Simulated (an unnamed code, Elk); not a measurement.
# TiRu: near-edge spectrum at the Ti L2,3 edge

```yaml
crystal:
  lattice:
    - [3.06700, 0.00000, 0.00000]
    - [0.00000, 3.06700, 0.00000]
    - [0.00000, 0.00000, 3.06700]
  atoms:
    - { symbol: Ti, position: [0.50000, 0.50000, 0.50000] }
    - { symbol: Ru, position: [0.00000, 0.00000, 0.00000] }
```

Atoms are numbered in the order listed.

The cell is COD entry 1527977, as deposited and not checked against the literature; nothing was relaxed.

The calculation used DFT, PBE, all-electron APW+lo, Dirac cores, scalar-relativistic bands with second-variational spin-orbit coupling in Elk 11.2.3 with local patches.

Numerical set-up: a Γ-centred 11×11×11 k mesh, Fermi–Dirac smearing of 0.272 eV, R·Kmax = 8 on the mean sphere radius, lmax = 10, no spin polarisation; the unnamed code's LAPW agrees with Elk's plain run of this crystal in finding no gap (where the two part, Elk's levels and gaps are left out); second-variational spin–orbit splittings of p shells run somewhat low.

The Ti 2p shell is put among the bands by a local orbital, and Im ε is summed over dipole transitions between independent particles: no core hole and no many-body shifts, Lorentzian width 0.27 eV, then smoothed by a Gaussian of σ = 0.45 eV. The mean is that of the xx, yy and zz components. Energies count from the threshold (the core level to the lowest empty state), 437 eV on the Kohn–Sham scale; measured edges lie higher. Transitions from the deeper spin–orbit partner start 5.7 eV higher, and overlap the range shown. Heights depend on the basis, and the smearing of the occupations adds weight just under the threshold. Peak positions grow less certain, by 1 to 2 eV, past some 12 eV over an onset, and fine ripples come from the finite k mesh.

Intensity scaled to 100 at the maximum of the mean:

```
E − threshold (eV)  mean
              -1.4     4
              -0.7     8
               0.0    20
               0.7    57
               1.4    96
               2.0    97
               2.7    90
               3.4    65
               4.1    38
               4.8    27
               5.5    25
               6.2    34
               6.9    53
               7.5    57
               8.2    52
               8.9    45
               9.6    35
              10.3    30
              11.0    25
              11.7    22
              12.4    19
              13.0    18
              13.7    17
              14.4    16
              15.1    18
              15.8    21
              16.5    22
              17.2    21
              17.9    18
```

Problem. List the distinct peaks of the mean spectrum (prominence of 5 units or more within this range), on the full energy grid.

Solution. 1.6 eV (100), 7.3 eV (57).

Wall times with 2 atoms in the input: unnamed code, 43 s on one thread of Arm Neoverse V1. The unnamed code was a development build.
